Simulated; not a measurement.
PIr2:

```
CELL_PARAMETERS angstrom
0.00000 2.76750 2.76750
2.76750 0.00000 2.76750
2.76750 2.76750 0.00000
ATOMIC_POSITIONS crystal
Ir 0.75000 0.75000 0.75000
Ir 0.25000 0.25000 0.25000
P 0.00000 0.00000 0.00000
```

```yaml
Program: an electronic-structure code
Task: single point
Functional: PBEsol
Potentials_or_basis: built-in PAW
Cutoff: "420 eV (not typed: the program's choice for these potentials)"
k_mesh: 8 × 8 × 8
Occupations: fermi-dirac, width 0.05 eV
Spin: no spin polarisation
```

On this cell: pressure -0.3 GPa; largest force zero by symmetry; band gap on the k mesh none (metal or under the smearing width).

The same run follows on a disturbed copy (atoms moved at random, drawn with an rms of 0.05 Å):

```
Ir P
1.0
     0.00000    2.76750    2.76750
     2.76750    0.00000    2.76750
     2.76750    2.76750    0.00000
Ir P
2 1
Direct
  0.74930 0.74818 0.75971
  0.23767 0.25206 0.25920
  0.00720 0.99090 0.01268
```

Task: What does the disturbed cell give?

Result: The energy (extrapolated to zero smearing) moves by +8.2 meV/atom; pressure 0.1 GPa; largest force 0.759 eV/Å; band gap on the k mesh none (metal or under the smearing width).

Forces on the atoms (eV/Å):
```
Ir   0.034 -0.144 -0.186
Ir  -0.188  0.669  0.305
P    0.154 -0.525 -0.119
```

Stress tensor (GPa, compression positive):
```
0.00 0.04 0.28
0.04 0.19 0.03
0.28 0.03 0.10
```

Caveats: the PAW data sets come from PBE, with cores solved anew for the run's functional, which leaves a small shift of forces and pressure.

Of two timed runs behind this (PBEsol single point; inputs of 3 atoms), the shorter took 1.3 s of wall time and the longer 9.1 s, on 2 threads of Arm Neoverse V2. Launch command: `dft run input.yaml --threads 2 --pin off --max-ram 5632MiB --backend cpu --events-out ev --progress --plain --runs-dir out`. The hosts were shared, and the program was a development build.
